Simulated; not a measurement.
**Density of states of ThGa2**

```cif
data_structure
_symmetry_space_group_name_H-M 'P 1'
_symmetry_Int_Tables_number 1
_cell_length_a 7.9233
_cell_length_b 7.9233
_cell_length_c 7.9233
_cell_angle_alpha 148.984
_cell_angle_beta 148.984
_cell_angle_gamma 44.436
_cell_volume 131.68
loop_
_atom_site_label
_atom_site_type_symbol
_atom_site_fract_x
_atom_site_fract_y
_atom_site_fract_z
_atom_site_occupancy
Th1 Th 0.00000 0.00000 0.00000 1
Th2 Th 0.75000 0.25000 0.50000 1
Ga1 Ga 0.41300 0.41300 0.00000 1
Ga2 Ga 0.16300 0.66300 0.50000 1
Ga3 Ga 0.33700 0.83700 0.50000 1
Ga4 Ga 0.58700 0.58700 0.00000 1
```

The runs use the primitive cell with vectors (-2.119, 2.119, 7.335), (2.119, -2.119, 7.335), (2.119, 2.119, -7.335) Å, to which the k mesh refers.

The cell is COD entry 1523840, as deposited and not checked against the literature; nothing was relaxed.

No spin–orbit coupling, which matters for the heavy atoms here.

The calculation used an electronic-structure code, DFT, PBE, all-electron LAPW, scalar-relativistic.

The runs use a Γ-centred 7×7×9 k mesh, Fermi–Dirac smearing of 0.03 eV, basis error target 1 meV/atom, no spin polarisation; this mesh doesn't keep the crystal's whole symmetry, which leaves small spurious terms.

States per eV and cell, averaged over 0.4 eV, from -9.8 to 2.4 eV, with energies (bin centres) from the Fermi level; empty bins are left out. The partial columns, the largest 4 alone, are projections on Löwdin-orthogonalised atomic shells (those that the program's projection atoms carry: the occupied ones and, for some elements, an empty d or f shell; other empty shells have no column), summed over atoms of an element. Weights on diffuse s and p shells depend on that basis and aren't pure angular character.

```
E (eV)  total  Th 5f  Ga 4p  Th 6d  Ga 4s
  -9.7   0.27   0.00   0.02   0.00   0.15
  -9.3   0.56   0.00   0.08   0.01   0.30
  -8.9   0.85   0.00   0.15   0.04   0.47
  -8.5   1.54   0.01   0.27   0.13   0.87
  -8.1   2.45   0.01   0.44   0.37   1.36
  -7.7   1.65   0.01   0.40   0.28   0.81
  -7.3   2.58   0.02   0.69   0.45   1.21
  -6.9   0.17   0.00   0.05   0.03   0.07
  -6.5   1.52   0.03   0.50   0.28   0.62
  -6.1   1.62   0.03   0.57   0.29   0.63
  -5.7   0.93   0.02   0.34   0.17   0.35
  -5.3   0.81   0.02   0.31   0.14   0.30
  -4.9   0.84   0.03   0.35   0.13   0.29
  -4.5   1.55   0.05   0.77   0.23   0.38
  -4.1   1.53   0.05   0.80   0.24   0.31
  -3.7   0.66   0.02   0.31   0.14   0.14
  -3.3   1.38   0.04   0.76   0.27   0.15
  -2.9   3.52   0.10   1.99   0.79   0.24
  -2.5   3.83   0.12   2.27   1.00   0.17
  -2.1   3.48   0.13   2.12   0.96   0.09
  -1.7   3.15   0.14   1.74   1.04   0.06
  -1.3   4.79   0.23   2.10   2.20   0.05
  -0.9   7.33   0.49   3.18   3.31   0.07
  -0.5   2.42   0.31   0.60   1.42   0.03
  -0.1   0.61   0.11   0.12   0.35   0.01
   0.3   3.15   1.13   0.64   1.06   0.21
   0.7   5.98   2.96   0.94   1.50   0.34
   1.1   7.54   4.99   0.76   1.25   0.26
   1.5  11.98   9.57   0.50   1.49   0.12
   1.9  21.50  19.61   0.41   1.17   0.08
   2.3  19.44  17.32   0.17   1.84   0.02
```

**Question.** Which of the resolved shells contributes most within 0.3 eV of the Fermi level?

**Answer.** Th 6d, with 42 % of all states there; Th 5f follows with 28 %.

**Question.** Where is the centre of the filled Th 6d states between -14 eV and the top of the filled states?

**Answer.** -2.43 eV from the Fermi level.

Timing: the run behind this (6 atoms in its input) took 4.2 min on 2 threads (processor not recorded). The program was a development build.
